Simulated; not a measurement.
## MnPt3: convergence with xc grid

Crystal: MnPt3.

```
Pt Mn
1.0
     3.90000    0.00000    0.00000
     0.00000    3.90000    0.00000
     0.00000    0.00000    3.90000
Pt Mn
3 1
Direct
  0.50000 0.50000 0.00000
  0.50000 0.00000 0.50000
  0.00000 0.50000 0.50000
  0.00000 0.00000 0.00000
```

| Item | Value |
| --- | --- |
| Program | unnamed code |
| Task | convergence study |
| Functional | PBEsol |
| Potentials or basis | built-in PAW |
| Cutoff | 420 eV (not typed: the program's choice for these potentials) |
| k mesh | 6 × 6 × 6 |
| Occupations | cold, width 0.1 eV |
| Spin | non-collinear spin, ferromagnetic start, spin-orbit coupling |
| Starting moments | [[0.0, 0.0, 0.0], [0.0, 0.0, 0.0], [0.0, 0.0, 0.0], [2.828, 2.828, 0.0]] μB |

These are the settings of the first run; the series varies xc grid, with any setting tied to it.

Hardware: 2 threads of AMD EPYC 9R45 96-Core Processor (Zen 5), on a shared host.

| xc grid | energy less the tightest run, at zero smearing (meV/atom) | SCF cycles | CPU time (s) | peak memory (GiB) |
| --- | --- | --- | --- | --- |
| 1 | 0.00 | 15 | 34 | 0.9 |
| 2 | 0.00 | 15 | 35 | 0.91 |
| 3 | 0.00 | 15 | 36 | 0.92 |
| 4 | 0.00 | 15 | 42 | 0.94 |
| 5 | 0.00 | 15 | 47 | 0.98 |

Against the tightest run, the energy stays within 1 meV/atom from 1 on. The tightest run that finished is the yardstick and may itself not be fully converged.
